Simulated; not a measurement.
**Rh: relaxing cell and atoms and phonons, part 1 of 2**

Aim: for Rh, 2 runs in a chain (relaxing cell and atoms and phonons).

Method: DFT PBE, scalar-relativistic, plane waves, PAW.

**What was measured.**

From “Strong-coupling superconductivity of SrIr2 and SrRh2: Phonon engineering of metallic Ir and Rh”, 2021, arxiv:2108.03692, for a bulk crystal of Rh: lattice constant a 3.803 Å.

The results are compared with them further down.

### Step 1. The starting structure

Symmetry: Fm-3m, No. 225, cubic system. The conventional cell has a = 3.800 Å, b = 3.800 Å, c = 3.800 Å, α = 90.00°, β = 90.00°, γ = 90.00°. Rh (site symmetry m-3m) is surrounded by 12 Rh at 2.69 Å.

As a file:

```cif
data_structure
_symmetry_space_group_name_H-M 'P 1'
_symmetry_Int_Tables_number 1
_cell_length_a 2.6870
_cell_length_b 2.6870
_cell_length_c 2.6870
_cell_angle_alpha 60.000
_cell_angle_beta 60.000
_cell_angle_gamma 60.000
_cell_volume 13.72
loop_
_atom_site_label
_atom_site_type_symbol
_atom_site_fract_x
_atom_site_fract_y
_atom_site_fract_z
_atom_site_occupancy
Rh1 Rh 0.00000 0.00000 0.00000 1
```

### Step 2. Relaxing cell and atoms: Rh, no spin

input.yaml

```yaml
crystal:
  lattice:
    - [0.0, 1.9, 1.9]
    - [1.9, 0.0, 1.9]
    - [1.9, 1.9, 0.0]
  atoms:
    - { symbol: Rh, position: [0.0, 0.0, 0.0] }
scf:
  occupations: { method: gaussian, width: 0.1 }
output:
  forces: true
  stress: true
  eigenvalues: true
  write_density: true
  write_potential: true
  elf: true
  volumetric_format: npy
hamiltonian:
  xc: pbe
relax:
  f_tol: 0.003
  max_steps: 60
  cell: { stress_tol: 0.02 }
kpoints:
  mp_grid: { grid: [24, 24, 24] }
```

Launch:

```
> dft run input.yaml --threads 8 --pin off --max-ram 24576MiB --backend cpu --events-out ev --progress --plain --runs-dir out
```

Log:

```text
Warning: RAYON_NUM_THREADS=8 ignored (pool sized by the plan → 8); use --threads N
Engine: dft, x86_64-unknown-linux-gnu
Pseudopotentials: kind: paw
Pseudopotential: Rh, paw, valence charge 17, recommended cutoff 420 eV (normal), Rh.paw
Functional definition: PBE
  parameter kappa = 0.804
  parameter beta = 0.06672455060314922
  exchange = pbe_x(kappa = kappa, mu = beta*pi^2/3)
  correlation = pbe_c(beta = beta)
Crystal: 1 atoms, lattice volume = 13.718 Å³
Basis set: ecut = 420 eV, 283 PW (Γ), exchange–correlation on 36×36×36 points (8 copies of the dense FFT grid, shifted against one another)
Bands: 13, of which v1, the nominal top of the filled ones, is band 9 counted from 1 (8 counted from 0)
Symmetry: 48 space group operations
Space group: Fm-3m (ITA 225), of the structure as read, at distance tolerance 2.4e-5 Å
k-points: 413 of 13824
Non-local potential: Rh, projectors of the file, l = 0: 3, l = 1: 2, l = 2: 2, l = 3: 1
PAW form: soft (Blöchl's): semilocal exchange-correlation on the pseudo side does not see the compensation charge
PAW one-centre angular grid: Rh, 590 points (default); XC on 64 Gauss nodes
Initial density: superposition of atomic densities (neutral atoms: chi_scale 0, normalization atom), corrected by the library's trained network
Initial wavefunctions: pseudopotential atomic-orbital guess
Functional: x = pbe(κ = 0.804, μ = 0.2195149727645171), c = pbe(β = 0.06672455060314922)
SCF iter   1: F=—  HF=-6402.886053 eV  |F-HF|=—  |Δ(HF+E_count)|=         —  Δρ=2.74e-3  dr2=2.61e-4  ethr=1.77e-3  ⟨swp⟩=4.9  Hψ=29631  notcnv=0
preconditioner: auto → none  [metal: Δε(μ)=0.001 eV  Ē_g=14.040 eV  σ=0.100 eV  W_gap=0.01  n_scr=0 (ndim 8)  ℏωp=30.1 eV  f_vac=0.000  D(μ)=1.15/eV (n_scr^D=14)]
SCF iter   2: F=—  HF=-6402.886212 eV  |F-HF|=—  |Δ(HF+E_count)|=   1.59e-4  Δρ=1.41e-3  dr2=5.44e-5  ethr=1.54e-6  ⟨swp⟩=2.8  Hψ=12304  notcnv=0
SCF iter   3: F=—  HF=-6402.886246 eV  |F-HF|=—  |Δ(HF+E_count)|=   3.39e-5  Δρ=6.75e-4  dr2=1.20e-5  ethr=3.20e-7  ⟨swp⟩=2.0  Hψ=7186  notcnv=0
SCF iter   4: F=—  HF=-6402.886261 eV  |F-HF|=—  |Δ(HF+E_count)|=   1.47e-5  Δρ=6.52e-5  dr2=2.38e-7  ethr=7.06e-8  ⟨swp⟩=2.4  Hψ=7770  notcnv=0
iter 5 did not close the SCF: its close was put off for the readings that it lacked (scf_convergence_deferred on its scf_iter line)
SCF iter   5: F=-6402.886261 eV  HF=-6402.886261 eV  |F-HF|=2.72e-9  |Δ(HF+E_count)|=   3.02e-8  Δρ=1.27e-5  dr2=5.66e-9  ethr=1.40e-9  ⟨swp⟩=2.5  Hψ=7720  notcnv=0
SCF iter   6: F=-6402.886261 eV  HF=-6402.886261 eV  |F-HF|=1.26e-10  |Δ(HF+E_count)|=   1.99e-9  Δρ=1.87e-6  dr2=2.35e-10  ethr=3.33e-11  ⟨swp⟩=5.2  Hψ=28591  notcnv=0
SCF 1 converged in 6 iterations: F = -6402.886261 eV  dr2 = 2.35e-10
relax step   1: F+E_penalty+E_count = -6402.88626058 eV  Δ(F+E_penalty+E_count) = +0.000e0 eV  max|allowed force component| = 0.000e0 eV/Å  Δτ_max = 0.0000 Å  P = +6.401 GPa  Ω = 13.718 Å³  (6 SCF iters, dr2 threshold 1.00e-7 eV, accepted)
Crystal: 1 atoms, lattice volume = 14.296 Å³
Initial density: handed on by an earlier stage of this run
Initial wavefunctions: those handed on with the density
iter 1 solved again at ethr=1.02e-5 eV; its pass at ethr=3.10e-3 eV (dr2=1.74e-3 eV) is discarded
SCF iter   1: F=—  HF=-6402.889162 eV  |F-HF|=—  |Δ(HF+E_count)|=         —  Δρ=4.09e-3  dr2=2.21e-3  ethr=1.02e-5  ⟨swp⟩=1.1  Hψ=36395  notcnv=0
preconditioner: auto → none  [metal: Δε(μ)=0.004 eV  Ē_g=13.598 eV  σ=0.100 eV  W_gap=0.02  n_scr=0 (ndim 8)  ℏωp=29.5 eV  f_vac=0.000  D(μ)=1.28/eV (n_scr^D=14)]
SCF iter   2: F=—  HF=-6402.888727 eV  |F-HF|=—  |Δ(HF+E_count)|=   4.35e-4  Δρ=2.04e-3  dr2=2.76e-4  ethr=1.02e-5  ⟨swp⟩=2.2  Hψ=7739  notcnv=0
SCF iter   3: F=—  HF=-6402.888670 eV  |F-HF|=—  |Δ(HF+E_count)|=   5.67e-5  Δρ=8.29e-4  dr2=3.26e-5  ethr=1.62e-6  ⟨swp⟩=2.6  Hψ=8073  notcnv=0
SCF iter   4: F=—  HF=-6402.888681 eV  |F-HF|=—  |Δ(HF+E_count)|=   1.12e-5  Δρ=6.99e-5  dr2=1.76e-7  ethr=1.92e-7  ⟨swp⟩=1.0  Hψ=5369  notcnv=0
SCF iter   5: F=-6402.888682 eV  HF=-6402.888682 eV  |F-HF|=3.70e-10  |Δ(HF+E_count)|=   2.52e-7  Δρ=9.16e-6  dr2=2.01e-9  ethr=5.88e-10  ⟨swp⟩=7.5  Hψ=29664  notcnv=0
SCF 2 converged in 5 iterations: F = -6402.888682 eV  dr2 = 2.01e-9
relax step   2: F+E_penalty+E_count = -6402.88868173 eV  Δ(F+E_penalty+E_count) = -2.421e-3 eV  max|allowed force component| = 0.000e0 eV/Å  Δτ_max = 0.0000 Å  P = -4.378 GPa  Ω = 14.296 Å³  energy of the carried Pulay correction = -4.074e-4 eV  (5 SCF iters, dr2 threshold 1.00e-7 eV, accepted)
Crystal: 1 atoms, lattice volume = 14.055 Å³
iter 1 solved again at ethr=2.45e-6 eV; its pass at ethr=3.10e-3 eV (dr2=4.17e-4 eV) is discarded
SCF iter   1: F=—  HF=-6402.892439 eV  |F-HF|=—  |Δ(HF+E_count)|=         —  Δρ=1.71e-3  dr2=3.78e-4  ethr=2.45e-6  ⟨swp⟩=1.3  Hψ=36159  notcnv=0
preconditioner: auto → none  [metal: Δε(μ)=0.000 eV  Ē_g=13.765 eV  σ=0.100 eV  W_gap=0.00  n_scr=0 (ndim 8)  ℏωp=29.7 eV  f_vac=0.000  D(μ)=1.21/eV (n_scr^D=14)]
SCF iter   2: F=—  HF=-6402.892361 eV  |F-HF|=—  |Δ(HF+E_count)|=   7.73e-5  Δρ=8.31e-4  dr2=4.41e-5  ethr=2.23e-6  ⟨swp⟩=2.1  Hψ=7388  notcnv=0
SCF iter   3: F=—  HF=-6402.892353 eV  |F-HF|=—  |Δ(HF+E_count)|=   8.58e-6  Δρ=3.37e-4  dr2=5.23e-6  ethr=2.59e-7  ⟨swp⟩=2.7  Hψ=8199  notcnv=0
SCF iter   4: F=-6402.892354 eV  HF=-6402.892354 eV  |F-HF|=2.38e-8  |Δ(HF+E_count)|=   1.26e-6  Δρ=2.86e-5  dr2=2.62e-8  ethr=5.88e-10  ⟨swp⟩=6.4  Hψ=29220  notcnv=0
SCF 3 converged in 4 iterations: F = -6402.892354 eV  dr2 = 2.62e-8
relax step   3: F+E_penalty+E_count = -6402.89235406 eV  Δ(F+E_penalty+E_count) = -3.672e-3 eV  max|allowed force component| = 0.000e0 eV/Å  Δτ_max = 0.0000 Å  P = -0.221 GPa  Ω = 14.055 Å³  energy of the carried Pulay correction = -2.399e-4 eV  (4 SCF iters, dr2 threshold 1.00e-7 eV, accepted)
Crystal: 1 atoms, lattice volume = 14.043 Å³
iter 1 solved again at ethr=6.20e-9 eV; its pass at ethr=3.10e-3 eV (dr2=1.05e-6 eV) is discarded
SCF iter   1: F=—  HF=-6402.892369 eV  |F-HF|=—  |Δ(HF+E_count)|=         —  Δρ=1.02e-4  dr2=1.11e-6  ethr=6.20e-9  ⟨swp⟩=2.0  Hψ=34716  notcnv=0
preconditioner: auto → none  [metal: Δε(μ)=0.001 eV  Ē_g=13.779 eV  σ=0.100 eV  W_gap=0.00  n_scr=0 (ndim 8)  ℏωp=29.7 eV  f_vac=0.000  D(μ)=1.21/eV (n_scr^D=14)]
SCF iter   2: F=—  HF=-6402.892371 eV  |F-HF|=—  |Δ(HF+E_count)|=   1.76e-6  Δρ=5.40e-5  dr2=1.50e-7  ethr=6.20e-9  ⟨swp⟩=2.1  Hψ=7369  notcnv=0
SCF iter   3: F=-6402.892371 eV  HF=-6402.892371 eV  |F-HF|=1.14e-8  |Δ(HF+E_count)|=   7.07e-9  Δρ=2.43e-5  dr2=2.58e-8  ethr=5.88e-10  ⟨swp⟩=7.0  Hψ=26618  notcnv=0
SCF 4 converged in 3 iterations: F = -6402.892371 eV  dr2 = 2.58e-8
relax step   4: F+E_penalty+E_count = -6402.89237122 eV  Δ(F+E_penalty+E_count) = -1.716e-5 eV  max|allowed force component| = 0.000e0 eV/Å  Δτ_max = 0.0000 Å  P = +0.008 GPa  Ω = 14.043 Å³  energy of the carried Pulay correction = -2.311e-4 eV  (3 SCF iters, dr2 threshold 1.00e-7 eV, accepted)
Basis set: ecut = 420 eV, 283 PW (Γ), exchange–correlation on 40×40×40 points (8 copies of the dense FFT grid, shifted against one another)
Initial wavefunctions: pseudopotential atomic-orbital guess (no wavefunctions were taken with the density)
iter 1 solved again at ethr=1.16e-8 eV; its pass at ethr=3.10e-3 eV (dr2=1.96e-6 eV) is discarded
SCF iter   1: F=—  HF=-6402.892584 eV  |F-HF|=—  |Δ(HF+E_count)|=         —  Δρ=2.01e-4  dr2=2.03e-7  ethr=1.16e-8  ⟨swp⟩=3.2  Hψ=44983  notcnv=0
SCF iter   2: F=—  HF=-6402.892592 eV  |F-HF|=—  |Δ(HF+E_count)|=   8.36e-6  Δρ=1.00e-4  dr2=4.77e-8  ethr=1.20e-9  ⟨swp⟩=2.0  Hψ=8906  notcnv=0
SCF iter   3: F=—  HF=-6402.892595 eV  |F-HF|=—  |Δ(HF+E_count)|=   2.88e-6  Δρ=2.02e-5  dr2=1.63e-8  ethr=2.81e-10  ⟨swp⟩=2.1  Hψ=6912  notcnv=0
SCF iter   4: F=—  HF=-6402.892595 eV  |F-HF|=—  |Δ(HF+E_count)|=   8.51e-8  Δρ=1.73e-6  dr2=1.15e-10  ethr=9.58e-11  ⟨swp⟩=2.5  Hψ=8026  notcnv=0
SCF iter   5: F=-6402.892595 eV  HF=-6402.892595 eV  |F-HF|=0.00e0  |Δ(HF+E_count)|=  6.00e-11  Δρ=1.47e-7  dr2=7.06e-13  ethr=1.00e-12  ⟨swp⟩=3.9  Hψ=23003  notcnv=0
SCF 5 converged in 5 iterations: F = -6402.892595 eV  dr2 = 7.06e-13
relax step   5: F+E_penalty+E_count = -6402.89259526 eV  Δ(F+E_penalty+E_count) = -2.240e-4 eV  max|allowed force component| = 0.000e0 eV/Å  Δτ_max = 0.0000 Å  P = +0.003 GPa  Ω = 14.043 Å³  stress off target by 3.10e-3 GPa  SCF on the basis re-selected at this cell (its energy is not comparable with the rows above)  (5 SCF iters)
basis re-selected at this cell: Δ(F+E_penalty+E_count) = -2.240e-4 eV, ΔP = -0.005 GPa vs the last step (what re-selecting the basis moved, of the pressure what is left beyond the Pulay correction that the steps carried, after the strain that the cell walked since its last selection, with what the two solves' SCF thresholds leave and, on support functions, any second-order correction that the steps lacked; it is no measure of the basis error at this ecutwfc). The dense FFT grid was sized anew with the basis: this SCF ran on 20×20×20 points, the steps before it on 18×18×18, so part of this shift can come from that change (see relax.cell in the input reference). This SCF's stress stands 3.10e-3 GPa from its target on what of the cell is left free (relax.cell.stress_tol is 2.00e-2 GPa) and its largest allowed force component is 0.00e0 eV/Å (relax.f_tol is 3.00e-3 eV/Å): within both
SCF converged after 5 iterations
Free energy (F): -6402.892595 eV
Harris-Foulkes:  -6402.892595 eV  (|F-HF|=0.00e0)
Internal energy: -6402.886531 eV  (E = F + TS)
E sigma→0 (E₀):  -6402.889563 eV
Entropy (-TS):   -0.006064 eV (-6.064 meV/atom)
Fermi energy:    21.787568 eV
--- Per-component energies (eV) ---
  E_band       = -94.145740
  E_kinetic    = 572.794988
  E_local      = -1589.072806  (includes V_loc(G=0)·N_el)
  E_nonlocal   = 354.505219
  E_hartree    = 558.504275
  E_xc         = -221.768050
  E_vxc        = -278.391447  (∫ρ·V_xc dr)
  E_paw        = -3586.842372  (= ΣΔE_a)
  E_vpaw       = -270.991139  (= ΣTr[D̂ρ^β])
  E_aug_tail   = 0.000884  (compensation charges beyond the density's cutoff)
  E_ewald      = -2491.008669
  E_smearing   = -0.006064  (= −TS)
  E_closure    = 0.000000  (closes the sum)
  Σ components = -6402.892595   (vs F -6402.892595, Δ=0.00e0)
--- Forces (eV/Å), atoms counted from 1 ---
  atom   1  Rh    -0.00000000     0.00000000     0.00000000
  max |Σ_I F_I| component: 3.70e-32 eV/Å
--- Stress (GPa, compression-positive) ---
        0.003102      -0.000000      -0.000000
       -0.000000       0.003102       0.000000
       -0.000000      -0.000000       0.003102
  P = ⅓ Tr σ = 0.0031 GPa (0.031 kbar)
--- Band table (eV; the first three rows and the last of 413) ---
  k-point 0: bands = ["-57.0302", "-24.5244", "-24.5244", "-24.5244", "13.9819", "18.8071", "18.8071", "18.8071", "20.8242", "20.8242", "37.6119", "42.8352", "42.8352"]
  k-point 1: bands = ["-57.0284", "-24.5364", "-24.5260", "-24.5260", "14.0509", "18.7766", "18.8342", "18.8342", "20.8090", "20.8090", "37.7094", "42.4467", "42.9331"]
  k-point 2: bands = ["-57.0233", "-24.5714", "-24.5308", "-24.5308", "14.2533", "18.6934", "18.9100", "18.9100", "20.7703", "20.7703", "37.9841", "41.5289", "43.2227"]
  k-point 412: bands = ["-56.8931", "-24.9731", "-24.9731", "-24.7821", "16.9291", "18.1048", "18.1048", "20.6276", "22.7422", "31.2567", "31.2567", "32.8220", "34.2357"]
--- Relaxed structure (4 steps of the walk, 4 accepted, 1 SCFs on fresh bases) ---
  F+E_penalty+E_count = -6402.89259526 eV   max|allowed force component| = 0.000e0 eV/Å   (the final SCF, on the basis selected at the relaxed cell)
  cell:  # Å, volume = 14.0427 Å³
    - [-5.573063160979551e-34, 1.9148761396787404, 1.9148761396787404]
    - [1.9148761396787404, -2.404378678022606e-34, 1.9148761396787404]
    - [1.9148761396787404, 1.9148761396787404, -5.079448995292791e-34]
  atoms:
    - { symbol: Rh, position: [0.0, 0.0, 0.0] }
```

Wall time 7.2 s (8 threads of Intel Xeon Platinum 8259CL at 2.50GHz (Skylake/Cascade Lake), shared host); peak memory 0.46 GiB.

Step by step:

```
step  energy from step 1 (eV/cell)  largest force component (eV/Å)  pressure (GPa)  volume (Å³)
   1                        0.0000                          0.0000            6.40        13.72
   2                       -0.0024                          0.0000           -4.38        14.30
   3                       -0.0061                          0.0000           -0.22        14.06
   4                       -0.0061                          0.0000            0.01        14.04
   5                       -0.0063                          0.0000            0.00        14.04
```

Step 1 is the start. Step 5 repeats the geometry before it on a plane-wave basis chosen anew for that cell, so its energy need not be comparable with the rows above.

Lengths and angles in the start's conventional setting:

|  | before | after | change |
| --- | --- | --- | --- |
| a (Å) | 3.800 | 3.830 | +0.8 % |
| b (Å) | 3.800 | 3.830 | +0.8 % |
| c (Å) | 3.800 | 3.830 | +0.8 % |
| volume (Å³/atom) | 13.72 | 14.04 | +2.4 % |
| shortest distance (Å) | 2.687 | 2.708 | +0.8 % |
| space group (0.01 Å) | Fm-3m | Fm-3m | same |

Forces and stress were held to the start's 48 operations: a distortion of lower symmetry was not tested.

The maps below are laid out on this run's own conventional cell (a, b, c = 3.830, 3.830, 3.830 Å).

Density in a lattice plane of the grid's cell (edges 3.83 and 3.83 Å, at 0.000 of the third edge), which holds Rh.

Ten even steps from ' ' (0.15 e/Å³) to '@' (15.12 e/Å³):
```
%%%%**==::..                          ..::==**%%
**++==--..                              ..--==++
----::..                                  ..::--
....                                          ..
                                                
                      ......                    
                  ..::------::..                
                ..--==++**++==--..              
              ..::==**%%%%%%**==::..            
              ..::++##@@@@@@##++::..            
              ..::==**%%%%%%**==::..            
                ..--==++**++==--..              
                  ..::------::..                
                      ......                    
                                                
....                                          ..
----::..                                  ..::--
**++==--..                              ..--==++
%%%%**==::..                          ..::==**%%
@@@@##++::..                          ..::++##@@
```
Columns run along the first of these edges and rows up along the second, over one cell in 24 and 20 even steps from the bottom left corner. Atoms in the plane (fractional): Rh at (0.00, 0.00), Rh at (0.50, 0.50).

ELF in the same plane.

Values, 12 rows by 12 columns:
```
0.77 0.73 0.55 0.27 0.21 0.20 0.19 0.20 0.21 0.27 0.55 0.73
0.65 0.55 0.35 0.23 0.24 0.21 0.20 0.21 0.24 0.24 0.35 0.55
0.32 0.27 0.23 0.27 0.23 0.27 0.32 0.27 0.24 0.27 0.24 0.27
0.20 0.21 0.24 0.23 0.35 0.55 0.65 0.55 0.35 0.24 0.24 0.21
0.19 0.20 0.21 0.27 0.55 0.73 0.77 0.73 0.55 0.27 0.21 0.20
0.18 0.19 0.20 0.32 0.65 0.77 0.77 0.77 0.65 0.32 0.20 0.19
0.19 0.20 0.21 0.27 0.55 0.73 0.77 0.73 0.55 0.27 0.21 0.20
0.20 0.21 0.24 0.24 0.35 0.55 0.65 0.55 0.35 0.23 0.24 0.21
0.32 0.27 0.24 0.27 0.24 0.27 0.32 0.27 0.23 0.27 0.23 0.27
0.65 0.55 0.35 0.24 0.24 0.21 0.20 0.21 0.24 0.23 0.35 0.55
0.77 0.73 0.55 0.27 0.21 0.20 0.19 0.20 0.21 0.27 0.55 0.73
0.77 0.77 0.65 0.32 0.20 0.19 0.18 0.19 0.20 0.32 0.65 0.77
```
Columns run along the first of these edges and rows up along the second, over one cell in 12 and 12 even steps from the bottom left corner. Atoms in the plane (fractional): Rh at (0.00, 0.00), Rh at (0.50, 0.50).

Both are smooth fields of the valence electrons: close to the nuclei they are not physical.

(Continued in part 2 of 2.)
